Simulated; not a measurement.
**SrCu2As2: band structure with r2SCAN**

The system is SrCu2As2.

```
CELL_PARAMETERS angstrom
-2.09277 2.09277 5.41093
2.09277 -2.09277 5.41093
2.09277 2.09277 -5.41093
ATOMIC_POSITIONS crystal
Sr 0.00000 0.00000 0.00000
As 0.37027 0.37027 0.00000
As 0.62973 0.62973 0.00000
Cu 0.75000 0.25000 0.50000
Cu 0.25000 0.75000 0.50000
```

The cell is a database's computed one.

* Program: an electronic-structure code
* Task: band structure
* Functional: r2SCAN
* Potentials or basis: built-in PAW
* Cutoff: 500 eV (not typed: the program's choice for these potentials)
* k mesh: 9 × 9 × 9
* Occupations: fermi-dirac, width 0.05 eV
* Spin: no spin polarisation
* Path: [["G", "X", "Y", "S", "G", "Z", "S1", "N", "P", "Y1", "Z"], ["X", "P"]]
* Points for each segment of the path: 14

- Pressure: 0.1 GPa
- Largest force: 0.004 eV/Å
- Band gap on the k mesh: none (metal or under the smearing width)

Forces in eV/Å, atoms in the order of the input:
```
Sr   0.000  0.000  0.000
As   0.000  0.000  0.004
As   0.000  0.000 -0.004
Cu   0.000  0.000  0.000
Cu   0.000  0.000  0.000
```

Stress tensor (GPa, compression positive):
```
-0.01  0.00  0.00
 0.00 -0.01  0.00
 0.00  0.00  0.20
```

Levels at the corners of the path, in eV from the Fermi level:
```
point  band 36  band 37  band 38  band 39  band 40  band 41  band 42  band 43
    Γ    -2.28    -2.28    -0.10    -0.10     0.72     2.19     2.29     2.48
    X    -2.54    -2.34    -2.29    -2.24    -0.47     3.00     3.52     5.54
    Y    -2.45    -2.29    -2.21    -2.15    -0.41     3.12     3.48     5.73
    S    -2.29    -1.53    -1.40     0.26     1.13     2.22     2.44     2.47
    Γ    -2.28    -2.28    -0.10    -0.10     0.72     2.19     2.29     2.48
    Z    -2.30    -1.09    -0.83     0.42     0.82     0.82     1.53     4.63
   S1    -2.29    -1.53    -1.40     0.26     1.13     2.22     2.44     2.47
    N    -2.76    -1.28    -0.91    -0.05     0.10     2.20     2.95     3.34
    P    -2.47    -2.47    -2.25    -2.25    -0.73     4.36     4.36     4.37
   Y1    -2.45    -2.29    -2.21    -2.15    -0.41     3.12     3.48     5.73
    Z    -2.30    -1.09    -0.83     0.42     0.82     0.82     1.53     4.63
    X    -2.54    -2.34    -2.29    -2.24    -0.47     3.00     3.52     5.54
    P    -2.47    -2.47    -2.25    -2.25    -0.73     4.36     4.36     4.37
```

It took 25 s on 2 threads of Intel(R) Xeon(R) Platinum 8488C (Sapphire Rapids), with other jobs on the host, peak memory 0.88 GiB.

Caveat: the PAW data sets come from PBE, with cores solved anew for the run's functional, which leaves a small shift of forces and pressure.
